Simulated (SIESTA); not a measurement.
The system is AgI.

```
CELL_PARAMETERS angstrom
0.00000 3.08450 3.08450
3.08450 0.00000 3.08450
3.08450 3.08450 0.00000
ATOMIC_POSITIONS crystal
I 0.50000 0.50000 0.50000
Ag 0.00000 0.00000 0.00000
```

Measurements of this composition are mostly on another form, of space group No. 229.

```yaml
Program: SIESTA 5.4.2
Task: single point
Functional: PBE
Potentials_or_basis: PseudoDojo 0.4 standard (PBE files)
Basis: DZP (energy shift 0.003 Ry; two zetas on semicore shells)
Grid_cutoff: 800 Ry
Energy_shift: 0.003 Ry
k_mesh: 8 × 8 × 8
Occupations: fermi-dirac, width 0.05 eV
Spin: no spin polarisation
```

On this cell: pressure 0.0 GPa; largest force zero by symmetry; band gap on the k mesh 0.87 eV, indirect (least direct gap 2.64 eV).

The same run follows on a disturbed copy (atoms moved at random, drawn with an rms of 0.05 Å):

```
I Ag
1.0
     0.00000    3.08450    3.08450
     3.08450    0.00000    3.08450
     3.08450    3.08450    0.00000
I Ag
1 1
Direct
  0.49025 0.50137 0.50431
  0.01585 0.99614 0.99429
```

Task: What does the disturbed cell give?

Result: The energy moves by +1.5 meV/atom; pressure 0.1 GPa; largest force 0.067 eV/Å; band gap on the k mesh 0.88 eV, indirect (least direct gap 2.62 eV).

Forces on the atoms (eV/Å):
```
I   -0.034  0.035  0.045
Ag   0.034 -0.034 -0.045
```

Caveats: short orbitals over semicore shells can move pressures by several GPa; spin-orbit coupling is left out, which moves the levels of the heavy elements; the basis of atomic orbitals isn't converged, which shifts pressures, moduli and gaps.

A k mesh can miss the band edges.

Run times: of two timed runs behind this (PBE single point; inputs of 2 atoms), the shorter took 26 s of wall time and the longer 28 s, on one thread of Arm Neoverse V1. Launch command of the longer: `siesta AgI.fdf > AgI.out 2>&1`. The hosts were shared with other jobs.
